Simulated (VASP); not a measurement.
**CuO (Tenorite) under changes of volume**

One of the cells (10.338 Å³/atom); the others are scaled copies at fixed shape and fractional positions:

```
Cu O
1.0
     2.35736   -1.72263    0.00000
     2.35736    1.72263    0.00000
    -0.85566    0.00000    5.09137
Cu O
2 2
Direct
  0.50000 0.00000 0.50000
  0.00000 0.50000 0.00000
  0.41840 0.58160 0.75000
  0.58160 0.41840 0.25000
```

| Quantity | Value |
| --- | --- |
| Program | VASP 6.6.1 |
| Functional | PBEsol |
| Potentials or basis | VASP PAW PBE potentials, release 64 (Cu, O) |
| Cutoff | 520 eV |
| k mesh | 10 × 10 × 5 |
| Occupations | fermi-dirac, width 0.05 eV |
| Spin | no spin polarisation |

| volume (Å³/atom) | energy over the lowest point (meV/atom) | pressure (GPa) | largest force (eV/Å) |
| --- | --- | --- | --- |
| 9.527 | ? | ? | ? |
| 9.730 | 4.99 | 5.8 | 0.185 |
| 9.932 | 0.00 | 1.7 | 0.256 |
| 10.338 | 4.50 | -5.4 | 0.380 |
| 10.540 | 12.95 | -8.3 | 0.435 |
| 10.743 | 24.96 | -11.0 | 0.485 |

Q: What does the run at 9.527 Å³/atom give?

A: Energy over the lowest point 15.59 meV/atom; pressure 10.5 GPa; largest force 0.108 eV/Å.

Worked out: A Birch-Murnaghan fit of order 3 (a polynomial in V^(-2/3)) to the other rows has its minimum at 10.03 Å³/atom with B0 = V·E''(V) = 185 GPa and B' = 4.8 at fixed shape and positions, which overstates the stiffness. It gives 15.67 meV/atom at 9.527 Å³/atom, against the run's 15.59, and -dE/dV = 10.8 GPa, against 10.5.

Energies are extrapolated to zero smearing.

Caveats: the PAW data sets were made with another functional, which shifts forces and pressure a little; the run has no spin polarisation.

Run times: 6 timed runs behind this (PBEsol equation of state; inputs of 4 atoms) took 85 to 91 s of wall time each (median 89 s), on one MPI rank of AMD EPYC 9R45 (Zen 5). Launch command: `mpirun -np 1 vasp_std > vasp.out`. The hosts were shared with other jobs.
